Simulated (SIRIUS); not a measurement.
B2W: equation of state with PBE

Crystal: B2W.

```
W B
1.0
     3.02000    0.00000    0.00000
    -1.51000    2.61540    0.00000
     0.00000    0.00000    3.05000
W B
1 2
Direct
  0.00000 0.00000 0.00000
  0.66667 0.33333 0.50000
  0.33333 0.66667 0.50000
```

- Program: SIRIUS 7.10.0
- Task: equation of state
- Functional: PBE
- Potentials or basis: PseudoDojo 0.4.1 PBE standard (scalar relativistic)
- Cutoff: 1054 eV
- Density cutoff: 4214 eV
- k mesh: 10 × 10 × 9
- Occupations: fermi-dirac, width 0.05 eV
- Spin: no spin polarisation
- Libxc names: ["XC_GGA_X_PBE", "XC_GGA_C_PBE"]

- Equilibrium volume: 8.83 Å³/atom (rough: see the caveat)
- Bulk modulus at fixed shape and positions: 331 GPa (rough)

Energy against volume, from the lowest point:
```tsv
volume (Å³/atom)	energy (meV/atom)
7.548	235.27
7.709	170.46
7.870	117.18
8.030	74.41
8.191	41.17
8.351	16.63
8.512	0.00
```

All runs of the series together: 9.3 min on 1 thread of Arm Neoverse V1, with other jobs on the host.

Caveat: the minimum lies near or beyond the end of the volumes run; the cell was scaled at fixed shape and fractional positions, which overstates the stiffness of a crystal with free parameters, most of all of layers and chains. The run has no spin-orbit coupling, so splittings on W are missing.
